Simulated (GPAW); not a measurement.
The system is NbB2.

```xyz
3
Lattice="3.0860 0.0000 0.0000 -1.5430 2.6726 0.0000 0.0000 0.0000 3.3060" Properties=species:S:1:pos:R:3 pbc="T T T"
Nb    0.0000    0.0000    0.0000
B     1.5430    0.8909    1.6530
B     0.0000    1.7817    1.6530
```

* Program: GPAW 26.7.0
* Task: relaxation of cell and atoms
* Functional: RPBE
* Potentials or basis: the program's PAW data sets (release 1.2.1) made for this functional
* Cutoff: 800 eV
* Basis: pw
* k mesh: 10 × 10 × 8
* Occupations: fermi-dirac, width 0.05 eV
* Spin: no spin polarisation

At the start: pressure 9.6 GPa; volume 9.09 Å³/atom.

How do energy, volume and symmetry change on relaxing?

Over 3 steps the energy falls by 9.0 meV/atom and the volume is 9.38 Å³/atom (+3.2 %); space group P6/mmm (No. 191, to 0.05 Å).

The path:
```csv
step,energy change (eV),largest force (eV/Å),pressure (GPa),volume (Å³)
1,0.0000,0.0000,9.58,27.27
2,-0.0114,0.0000,7.15,27.48
3,-0.0270,0.0000,0.21,28.13
```

Final structure:
```
Nb B
1.0
     3.11982    0.00000    0.00000
    -1.55991    2.70184    0.00000
     0.00000    0.00000    3.33755
Nb B
1 2
Direct
  0.00000 0.00000 0.00000
  0.66667 0.33333 0.50000
  0.33333 0.66667 0.50000
```

Caveat: the real-space grid changes only in steps as the cell moves.

Run time: the RPBE cell relaxation behind this (3 atoms in its input) took 2.1 min on one thread of Arm Neoverse V1. The host was shared with other jobs.
